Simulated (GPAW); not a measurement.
## BP: band structure with r2SCAN

The system is BP.

```
P B
1.0
     3.18832    0.00000    0.00000
    -1.59416    2.76116    0.00000
     0.00000    0.00000    5.29007
P B
2 2
Direct
  0.33333 0.66667 0.37459
  0.66667 0.33333 0.87459
  0.33333 0.66667 0.00041
  0.66667 0.33333 0.50041
```

Measurements of this composition are mostly on another form, of space group No. 216.

```yaml
Program: GPAW 26.7.0
Task: band structure
Functional: r2SCAN
Potentials_or_basis: GPAW PAW data sets (gpaw-data 1.2.1)
Cutoff: 800 eV
Basis: pw
k_mesh: 8 × 8 × 4
Occupations: fermi-dirac, width 0.05 eV
Spin: no spin polarisation
Maxiter: 150
Band_path: GMKGALHA,LM,KH
Band_points: 100
```

```
Pressure                : 0.7 GPa
Largest force           : 0.003 eV/Å
Band gap on the k mesh  : 1.36 eV, indirect (least direct gap 2.90 eV)
Band gap along the path : 1.19 eV, indirect (least direct gap 2.90 eV)
```

Forces in eV/Å, atoms in the order of the input:
```
P    0.000  0.000 -0.003
P    0.000  0.000 -0.003
B    0.000  0.000  0.003
B    0.000  0.000  0.003
```

Levels at the corners of the path, in eV from the valence-band top:
```tsv
point	band 4	band 5	band 6	band 7	band 8	band 9	band 10	band 11	band 12	band 13
Γ	-2.26	-2.26	-0.47	0.00	0.00	2.90	2.90	3.38	3.52	6.08
M	-7.71	-6.77	-4.62	-4.43	-2.21	1.36	4.03	4.72	5.04	6.84
K	-7.88	-7.86	-5.29	-5.29	-5.07	1.19	7.85	7.85	8.20	8.52
Γ	-2.26	-2.26	-0.47	0.00	0.00	2.90	2.90	3.38	3.52	6.08
A	-5.55	-1.38	-1.38	-1.38	-1.38	4.02	4.02	4.39	4.39	4.39
L	-9.57	-3.67	-3.67	-3.55	-3.55	2.39	2.39	2.94	2.94	8.26
H	-9.28	-6.80	-6.80	-3.04	-3.04	3.41	3.41	5.22	5.22	8.74
A	-5.55	-1.38	-1.38	-1.38	-1.38	4.02	4.02	4.39	4.39	4.39
L	-9.57	-3.67	-3.67	-3.55	-3.55	2.39	2.39	2.94	2.94	8.26
M	-7.71	-6.77	-4.62	-4.43	-2.21	1.36	4.03	4.72	5.04	6.84
K	-7.88	-7.86	-5.29	-5.29	-5.07	1.19	7.85	7.85	8.20	8.52
H	-9.28	-6.80	-6.80	-3.04	-3.04	3.41	3.41	5.22	5.22	8.74
```

Wall time 3.8 min on 1 thread of Arm Neoverse V2, on a shared host, peak memory 0.42 GiB.

Caveat: the PAW data sets were made with another functional, which shifts forces and pressure a little; the mesh misses the band edges, which the band path finds closer together. r2SCAN opens gaps a little over a GGA but as a rule still falls short of measured ones.
